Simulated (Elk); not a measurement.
**P L2,3-edge absorption of NdP**

```yaml
crystal:
  lattice:
    - [0.00000, 2.91300, 2.91300]
    - [2.91300, 0.00000, 2.91300]
    - [2.91300, 2.91300, 0.00000]
  atoms:
    - { symbol: Nd, position: [0.00000, 0.00000, 0.00000] }
    - { symbol: P, position: [0.50000, 0.50000, 0.50000] }
```

Atom numbers follow the list: Nd1, P2.

The cell is COD entry 9008688, as deposited and not checked against the literature; nothing was relaxed.

Where the f shell is localised, expect the real compound to differ from this run without U.

Runs of this kind can end on a higher state of the open shell or of the magnetic order, so this needn't be the ground state of the method.

Level of theory: DFT, PBE, all-electron APW+lo, Dirac cores, scalar-relativistic bands with second-variational spin-orbit coupling (Elk 11.2.3 with local patches).

Sampling and basis: a Γ-centred 10×10×10 k mesh, Fermi–Dirac smearing of 0.272 eV, R·Kmax = 8 on the mean sphere radius, lmax = 10, spin-polarised from start moments Nd1 up, magnetisation along z, ending with a spin moment of 3.02 μB in the cell; Elk's stock basis has no local orbital for empty d or f shells, so empty levels can lie too high; no run of a second program bears this one out, and levels, gaps and moments can depend on Elk's basis and start; Elk's second-variational spin–orbit coupling lacks p1/2 local orbitals, so p splittings of heavy atoms come out low, by 10 to 20 %.

The P 2p shell is put among the bands by a local orbital, and Im ε is summed over dipole transitions between independent particles: no core hole and no many-body shifts, Lorentzian width 0.27 eV, then smoothed by a Gaussian of σ = 0.45 eV. The mean is that of the xx, yy and zz components. Energies count from the threshold (the core level to the lowest empty state), 117 eV on the Kohn–Sham scale; measured edges lie higher. Transitions from the deeper spin–orbit partner start 0.9 eV higher, and overlap the range shown. Heights depend on the basis, and the smearing of the occupations adds weight just under the threshold. Peak positions grow less certain, by 1 to 2 eV, past some 12 eV over an onset, and fine ripples come from the finite k mesh.

Q: Where do the distinct peaks (prominence of 5 units or more within the range shown) of the orientation-averaged spectrum lie (height, with the largest as 100)?

A: 6.6 eV (100), 11.1 eV (67), 14.5 eV (93).

Q: Tabulate the spectrum, scaled to 100 at the maximum of the mean.

A: 
```json
{"E − threshold (eV)": "-1.5", "mean": "5"}
{"E − threshold (eV)": "-0.8", "mean": "6"}
{"E − threshold (eV)": "-0.1", "mean": "9"}
{"E − threshold (eV)": "0.6", "mean": "13"}
{"E − threshold (eV)": "1.3", "mean": "18"}
{"E − threshold (eV)": "2.1", "mean": "24"}
{"E − threshold (eV)": "2.8", "mean": "30"}
{"E − threshold (eV)": "3.5", "mean": "39"}
{"E − threshold (eV)": "4.2", "mean": "51"}
{"E − threshold (eV)": "4.9", "mean": "65"}
{"E − threshold (eV)": "5.6", "mean": "80"}
{"E − threshold (eV)": "6.3", "mean": "97"}
{"E − threshold (eV)": "7.0", "mean": "96"}
{"E − threshold (eV)": "7.7", "mean": "77"}
{"E − threshold (eV)": "8.4", "mean": "60"}
{"E − threshold (eV)": "9.1", "mean": "53"}
{"E − threshold (eV)": "9.8", "mean": "58"}
{"E − threshold (eV)": "10.5", "mean": "64"}
{"E − threshold (eV)": "11.2", "mean": "67"}
{"E − threshold (eV)": "11.9", "mean": "62"}
{"E − threshold (eV)": "12.6", "mean": "61"}
{"E − threshold (eV)": "13.3", "mean": "72"}
{"E − threshold (eV)": "14.0", "mean": "88"}
{"E − threshold (eV)": "14.7", "mean": "92"}
{"E − threshold (eV)": "15.4", "mean": "79"}
{"E − threshold (eV)": "16.1", "mean": "68"}
{"E − threshold (eV)": "16.8", "mean": "66"}
{"E − threshold (eV)": "17.5", "mean": "72"}
```

Run time: the Elk run behind this (2 atoms in its input) took 23 min (wall time) on one thread (processor not recorded).
